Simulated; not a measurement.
Runs of the program on Pd. The structure is cubic, space group Fm-3m (No. 225). The conventional cell has a = 3.893 Å, b = 3.893 Å, c = 3.893 Å, α = 90.00°, β = 90.00°, γ = 90.00°. Around Pd (site symmetry m-3m) lie 12 Pd at 2.75 Å.

| task | level | cell | cutoff (eV) | gap on the mesh (eV) | pressure (GPa) | relaxed volume (Å³/atom) |
| --- | --- | --- | --- | --- | --- | --- |
| relaxation of cell and atoms | PBEsol0 | relaxed | 420 | none | 0.0 | 14.20 |
| single point | PBEsol0 | as given | 420 | none | -6.1 | - |
| single point | r2SCANh | as given | 500 | none | (b) | - |
| relaxation of cell and atoms | HF | relaxed | 420 | none | 0.0 | 19.08 |
| relaxation of cell and atoms | HSEsol | relaxed | 420 | none | 0.0 | (a) |

Alike in all rows: potentials or basis built-in PAW; no spin polarisation; k mesh 6 × 6 × 6; smearing fermi-dirac 0.05 eV; the mesh is coarse, so values aren't converged.

Problem. Estimate the missing entries.

Solution. (a) 14.32; (b) 0.2.

Caveats: all runs use coarse meshes; the PAW data sets come from PBE, with cores solved anew for the run's functional, which leaves a small shift of forces and pressure; the plane-wave basis is chosen anew once the cell has moved, so the energies of steps on either side of that aren't comparable (some runs); the thresholds are loose for stress (some runs); the volume moved by over 15 % (some runs); the volume moved by +29 % from the deposited cell, more than functionals usually miss (some runs).

A k mesh can miss the band edges, and the runs leave out spin-orbit coupling on Pd.

A gap of «none» marks a metal or a gap under the smearing width.

Wall-clock times: r2SCANh single point, 5.2 s; PBEsol0 single point, 7.8 s; HSEsol cell relaxation, 16 s; PBEsol0 cell relaxation, 16 s; HF cell relaxation, 43 s. They ran on 2 threads of Arm Neoverse V2 or Intel Xeon Platinum 8488C (Sapphire Rapids). Launch command: `dft run input.yaml --threads 2 --pin off --max-ram 5632MiB --backend cpu --events-out ev --progress --plain --runs-dir out`. This isn't a like-for-like benchmark. The hosts were shared with other jobs. The program was a development build.
